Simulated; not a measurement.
# LaC$_{2}$: one input, then a changed one

The cell comes from COD entry 4124622, which wasn't checked; take it as a given geometry.

First run: DFT, PBE, all-electron PAW with datasets made for the crystal, scalar-relativistic.

Command: `dft run input.yaml --threads 1 --pin off --max-ram 4096MiB --backend cpu --events-out ev --progress --plain --runs-dir out` The run took 2.3 min on 1 thread of Arm Neoverse V2 (shared host), peak memory 2.7 GiB.

```yaml
crystal:
  lattice:
    - [-1.967, 1.967, 3.286]
    - [1.967, -1.967, 3.286]
    - [1.967, 1.967, -3.286]
  atoms:
    - { symbol: La, position: [0.0, 0.0, 0.0] }
    - { symbol: C, position: [0.403, 0.403, 0.0] }
    - { symbol: C, position: [0.597, 0.597, 0.0] }
kpoints:
  mp_grid: { grid: [15, 15, 15] }
  band_path:
    path:
      - [0.0, 0.0, 0.0]
      - [0.0, 0.0, 0.5]
      - [0.25, 0.25, 0.25]
      - [0.0, 0.5, 0.0]
      - [0.0, 0.0, 0.0]
      - [0.5, 0.5, -0.5]
      - [0.3395805264, 0.6604194736, -0.3395805264]
      - [-0.3395805264, 0.3395805264, 0.3395805264]
      - [0.0, 0.0, 0.0]
    npoints: 8
scf:
  occupations: { method: fermi_dirac, width: 0.05 }
hamiltonian:
  xc: pbe
  pseudopotentials: { kind: all_electron, datasets: crystal }
output:
  forces: true
  stress: true
  eigenvalues: true
  efg: { contact_densities: true }
```

Result: converged; pressure 2.24 GPa; largest force 1.239 eV/Å; 10 SCF iterations.

Spin–orbit coupling is left out, though it moves levels of the heavy atoms by tenths of an eV or more.

The input is then changed:

```diff
@@ -24,4 +24,5 @@
 scf:
   occupations: { method: fermi_dirac, width: 0.05 }
+  n_extra_bands: 8
 hamiltonian:
   xc: pbe
```

**Question.** What does the second run give?

**Answer.** It converged; energy at zero smearing 0.0 meV/atom from the first run; pressure 2.24 GPa; largest force 1.238 eV/Å; 11 SCF iterations.
